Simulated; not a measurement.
## SrCuGe: how the energy converges with the cutoff

SrCuGe, P1, a = 4.185 Å, b = 4.238 Å, c = 4.684 Å, α, β, γ = 89.5°, 91.3°, 120.5°. The program: PBE, PAW, cutoff varied, Γ-centred 8×8×6 mesh on 3 atoms, Gaussian smearing 0.10 eV; no spin polarisation. Single points at one geometry with displaced atoms, the cutoff alone changed; ΔE is the energy at zero smearing over the run at 420 eV. The runs up to 350 eV lie under the cutoff recommended for these PAW datasets.

| cutoff (eV) | ΔE (meV/atom) |
| --- | --- |
| 200 | ? |
| 250 | 1246.44 |
| 300 | 136.39 |
| 350 | 7.71 |

**Question.** Assume ΔE falls exponentially with the cutoff, fit y = ln ΔE against x, the cutoff in eV, to the other rows, and predict the missing value.

**Answer.** y = 7.128, 4.916, 2.043. Means x = 300.0, y = 4.6957; Σ(Δx)² = 5000, ΣΔxΔy = -254.2; the slope is their ratio. y = 19.95 − 0.05085 x, a factor of ten per 45 eV. At 200 eV this gives ΔE = 17676.65 meV/atom. The run gave 8014.66, a ratio of 2.21. Between neighbouring rows the decay runs from a factor of ten per 40 eV to one per 62 eV, so one exponential is only a rough guide.

2 further runs of this set didn't finish or converge.

Run times: 5 of the runs behind this (PBE single point; inputs of 3 atoms) took 16 to 35 s of wall time each (median 21 s), on 2 threads (processor not recorded). The program was a development build.
